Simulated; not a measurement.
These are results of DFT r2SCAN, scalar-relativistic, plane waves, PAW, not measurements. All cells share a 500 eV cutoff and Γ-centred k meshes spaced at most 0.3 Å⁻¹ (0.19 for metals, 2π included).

Temperature and zero-point effects are left out. Only the structures computed here compete, so a lower one can exist. The k mesh leaves about 4 meV/atom of noise in metals. No run is spin-polarised.

19 distinct structures were compared, and 2 of them are shown here.

(1) Order these relaxed structures of Ge by energy, lowest first, with the energy over the lowest of them.
A.

```xyz
2
Lattice="2.9449 0.0000 0.0000 -1.4725 2.5504 0.0000 0.0000 0.0000 4.9919" Properties=species:S:1:pos:R:3 pbc="T T T"
Ge    0.0000    1.7003    1.2480
Ge    1.4725    0.8501    3.7439
```

B.

```xyz
2
Lattice="0.0000 2.8375 2.8375 2.8375 0.0000 2.8375 2.8375 2.8375 0.0000" Properties=species:S:1:pos:R:3 pbc="T T T"
Ge    0.0000    0.0000    0.0000
Ge    1.4188    1.4188    1.4188
```

## Answers

(1) B (0 meV/atom), A (575 meV/atom).

Run times: 30 of the runs behind this (r2SCAN cell relaxation) needed 6.7 s to 7.5 min of wall time each (median 1.9 min), on 1 to 4 threads of various AMD EPYC, Arm Neoverse and Intel Xeon processors (where recorded). Some hosts were shared with other jobs. The program was a development build.
